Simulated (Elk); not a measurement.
Compton profiles of Cd (P6_3/mmc)

```xyz
2
Lattice="2.9789 0.0000 0.0000 -1.4894 2.5798 0.0000 0.0000 0.0000 5.6177" Properties=species:S:1:pos:R:3 pbc="T T T"
Cd    0.0000    1.7199    1.4044
Cd    1.4894    0.8599    4.2132
```

Level of theory, where no other is named: LDA, all-electron APW+lo in Elk 11.2.3 with local patches, scalar-relativistic. k mesh 10×10×6, Fermi-Dirac smearing of 0.027 eV, RKmax 7.5. Cell and positions are as listed in the database, not relaxed.

The momentum density of the 36 electrons in bands (cores left out) is summed up to 8 bohr⁻¹ and integrated over planes: J(p) = ∬ ρ(p) d²p⊥, in electrons a cell per bohr⁻¹, impulse approximation, no correlation correction.

(1) What are the directional profiles (Cartesian directions)?

(2) How many electrons have |p| along the first direction under 4 bohr⁻¹?

## Answers

(1) 

```tsv
p (bohr⁻¹)	J[x]	J[y]	J[z]
0.00	10.819	10.917	10.943
0.25	10.525	10.483	10.506
0.50	9.291	9.379	9.317
0.75	7.472	7.504	7.458
1.00	6.803	6.770	6.764
1.25	6.062	6.001	6.014
1.50	5.126	5.101	5.105
1.75	4.112	4.174	4.189
2.00	3.220	3.251	3.281
2.25	2.518	2.512	2.535
2.50	1.905	1.880	1.868
2.75	1.385	1.355	1.362
3.00	0.954	0.981	0.977
3.25	0.679	0.691	0.690
3.50	0.485	0.485	0.489
3.75	0.346	0.343	0.338
4.00	0.246	0.244	0.244
```

(2) Twice the area under J[x] is 33.21 (the cutoff trims the planes, and the coarse grid in p adds an error of a per cent or so) of 36; the rest lies at higher momentum, in the tails that orthogonality to the cores and any tightly bound shells give, or beyond the cutoff.

Limits of these numbers: this read-out of Elk was held against a second program or published values on a few crystals only; momentum cutoff trims the tails of tight shells; anisotropy of a metal carries mesh noise.

The Elk run behind this (2 atoms in its input, one SCF iteration) took 86 s of wall time on one thread of AMD EPYC 9R14 (Zen 4). Command: `OMP_NUM_THREADS=1 elk`. The host was shared with other jobs, which can slow a run.
